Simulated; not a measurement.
**CsHS₂O₇: Field gradients at the nuclei**

The cell is a Materials Project structure (computed, not necessarily an observed phase), atoms as given.

```
Cs H S O
1.0
     5.52479    0.00000    0.00000
    -2.23437    7.90112    0.00000
    -1.84218   -1.22569    8.61893
Cs H S O
2 2 4 14
Direct
  0.80385 0.19128 0.86314
  0.19615 0.80872 0.13686
  0.18133 0.38211 0.35187
  0.81867 0.61789 0.64813
  0.52152 0.36263 0.18650
  0.47848 0.63737 0.81350
  0.84355 0.19158 0.38444
  0.15645 0.80842 0.61556
  0.61287 0.28059 0.35352
  0.38713 0.71941 0.64648
  0.84313 0.09659 0.24131
  0.15687 0.90341 0.75869
  0.80001 0.10649 0.51512
  0.19999 0.89351 0.48488
  0.09280 0.34427 0.43954
  0.90720 0.65573 0.56046
  0.35909 0.45715 0.24160
  0.64091 0.54285 0.75840
  0.75826 0.46745 0.15579
  0.24174 0.53255 0.84421
  0.38007 0.21366 0.07170
  0.61993 0.78634 0.92830
```

Sites (sets of like atoms) are named by element and the number of their first atom in this list.

Level of theory: DFT, PBE, plane waves and PAW, scalar-relativistic, 420 eV cutoff, Γ-centred 4×3×3 k-points, Fermi–Dirac smearing 0.02 eV.

V_zz is the principal component of the electric field gradient with the largest magnitude, η = (V_xx − V_yy)/V_zz and C_Q = eQV_zz/h.

133Cs: I = 7/2, Q = -3.430 mb; ²H: I = 1, Q = 2.858 mb; ³³S: I = 3/2, Q = -69.40 mb; ¹⁷O: I = 5/2, Q = -25.58 mb. Quadrupole moments are those of Pyykkö's year-2017 table.

```tsv
site	atoms (order as listed)	first shell	V_zz (10²¹ V/m²)	η	C_Q (MHz)
Cs	1, 2	10 O at 3.12–3.63 Å; also 2 O at 4.02–4.06 Å	-2.93	0.73	0.243
H	3, 4	1 O at 1.03 Å; also 1 O at 1.57 Å	2.22	0.14	0.154
S5	5, 6	4 O at 1.45–1.72 Å	7.85	0.16	-13.2
S7	7, 8	4 O at 1.43–1.62 Å	-6.64	0.67	11.1
O9	9, 10	2 S at 1.62–1.72 Å, angle 124°	16.59	0.76	-10.3
O11	11, 12	1 S at 1.44 Å	12.14	0.04	-7.51
O13	13, 14	1 S at 1.43 Å; also 1 Cs at 3.12 Å	12.25	0.07	-7.58
O15	15, 16	1 H at 1.03 Å, 1 S at 1.55 Å, angle 113°	14.92	0.70	-9.23
O17	17, 18	1 S at 1.47 Å; also 1 H at 1.57 Å	13.21	0.35	-8.17
O19	19, 20	1 S at 1.45 Å; also 1 Cs at 3.21 Å	12.62	0.29	-7.81
O21	21, 22	1 S at 1.45 Å; also 3 Cs at 3.29–3.34 Å	12.60	0.26	-7.80
```

At O11, O13, O17, O19 and O21 V_zz points along its bond to S (within 3°) in each case. At H V_zz points along its bond to O (within 1°).

The largest force is 0.4 eV/Å, so the atoms aren't at the calculated equilibrium and relaxing them would move these values. Without spin–orbit coupling (the program notes it for Cs) the gradients can shift by some per cent, and by up to a factor of two, as the program warns.

Time and hardware: the run behind this (22 atoms in its input) needed 82 s of wall time on one thread of Arm Neoverse V1, with a peak memory of 0.88 GiB. Command: `dft run input.yaml --threads 1 --pin off --max-ram 2560MiB --backend cpu --events-out ev --progress --plain --runs-dir out`. The host was shared, so the time is rough. The program was a development build.
